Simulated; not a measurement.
Runs of the program on Te2Mo. The structure is hexagonal, space group P6_3/mmc (No. 194). Conventional cell: a = 3.518 Å, b = 3.518 Å, c = 13.974 Å, α = 90.00°, β = 90.00°, γ = 120.00°. Te (site symmetry 3m) has 3 Mo at 2.72 Å as nearest neighbours. Mo (site symmetry -6m2) has 6 Te at 2.72 Å as nearest neighbours.

| task | level | potentials or basis | cell | k mesh | cutoff (eV) | points for each segment of the path | gap on the mesh (eV) | pressure (GPa) | relaxed volume (Å³/atom) | largest force (eV/Å) |
| --- | --- | --- | --- | --- | --- | --- | --- | --- | --- | --- |
| relaxation of cell and atoms | PBEsol | built-in PAW | relaxed | 9 × 9 × 2 | 420 | - | 0.80 | 0.0 | 24.69 | - |
| single point | PBE | built-in PAW | as given | 15 × 15 × 4 | 420 | - | 0.71 | 2.9 | - | 0.18 |
| band structure | BLYP | built-in PAW | as given | 9 × 9 × 2 | 420 | 14 | (a) | (c) | - | (b) |
| relaxation of cell and atoms | rPW86-PBE | built-in PAW | relaxed | 9 × 9 × 2 | 420 | - | 0.88 | 0.0 | 29.51 | - |

Alike in all rows: no spin polarisation; smearing fermi-dirac 0.05 eV.

Q: Estimate the missing entries.

A: (a) 0.82; (b) 0.46; (c) 9.1.

Caveats: spin-orbit coupling is left out, which moves the levels of the heavy elements; odd divisions of the mesh miss points on the zone boundary, where band edges often lie, so the gap on the mesh can be too wide (some runs); this functional lacks dispersion, which binds the layers, so the pressure and a relaxed spacing across them are unreliable (some runs); the PAW data sets come from PBE, with cores solved anew for the run's functional, which leaves a small shift of forces and pressure (some runs); the plane-wave basis is chosen anew once the cell has moved, so the energies of steps on either side of that aren't comparable (some runs); the k mesh misses the band edges, so the gap on the mesh is wider than the one along the path (some runs); the volume moved by over 15 % (some runs).

A k mesh can miss the band edges, and the runs leave out spin-orbit coupling on Mo, Te.

Wall-clock times with 6 atoms in the input: PBE single point, 42 s; BLYP band structure, 43 s; PBEsol cell relaxation, 74 s; rPW86-PBE cell relaxation, 91 s. They ran on 2 threads of Intel Xeon at 2.5 GHz (Skylake/Cascade Lake). Launch command: `dft run input.yaml --threads 2 --pin off --max-ram 5120MiB --backend cpu --events-out ev --progress --plain --runs-dir out`. The times give a sense of scale, and aren't a controlled comparison. The hosts were shared with other jobs. The program was a development build.
